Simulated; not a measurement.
# Structures of CuI: which is lowest?

Plane-wave DFT with scalar-relativistic PAW potentials, cutoff 420 eV, Γ-centred meshes chosen by cell and gap, Gaussian smearing with energies taken to zero width. Every cell was relaxed (cell and atoms) in a run of its own, within the symmetry of its start. Functional: PBE+D3(BJ).

Relaxed structures (starts from databases or built by putting these elements on another compound's sites):
A. P-3m1, 4 atoms in the computed cell, a = 4.072 Å, c = 7.107 Å; sites (symmetry × multiplicity) Cu 3m. × 2, I 3m. × 2; start: database
B. Fm-3m, 2 atoms in the computed cell, a = 5.621 Å; sites (symmetry × multiplicity) Cu m-3m × 4, I m-3m × 4; start: built
C. P4/nmm, 4 atoms in the computed cell, a = 4.018 Å, c = 6.231 Å; sites (symmetry × multiplicity) Cu -4m2 × 2, I 4mm × 2; start: database

Question: Rank them by energy. Could pressure change the order?

Answer:
| structure | group | E − E(lowest) (meV/atom) | V (Å³/atom) | gap on mesh (eV) |
| --- | --- | --- | --- | --- |
| A | P-3m1 | 0.0 | 25.52 | 1.61 |
| C | P4/nmm | 12.6 | 25.16 | 1.53 |
| B | Fm-3m | 173 | 22.20 | 0.00 |

A is lowest, 13 meV/atom under C. B is denser by 3.31 Å³/atom, so pressure favours it: ΔE/ΔV, with ΔE in eV and 1 eV/Å³ = 160.2 GPa, gives about 8 GPa for equal enthalpy if both cells were rigid, a rough figure since the two compress differently. Other structures may lie lower than all of these, and vibrations aren't counted.

Spin-orbit coupling is left out, which matters for the bands of heavy elements.

Cost: 3 timed runs behind this (PBE+D3(BJ) cell relaxation; inputs of 2 to 4 atoms) took 6.7 s to 4 min of wall time each, on one thread of Arm Neoverse V2 or Intel Xeon at 2.5 GHz (Skylake/Cascade Lake), where recorded. Launch command of the longest: `dft run input.yaml --threads 1 --pin off --max-ram 2560MiB --backend cpu --events-out ev --progress --plain --runs-dir out`. Some hosts were shared, so the times are rough. The program was a development build.
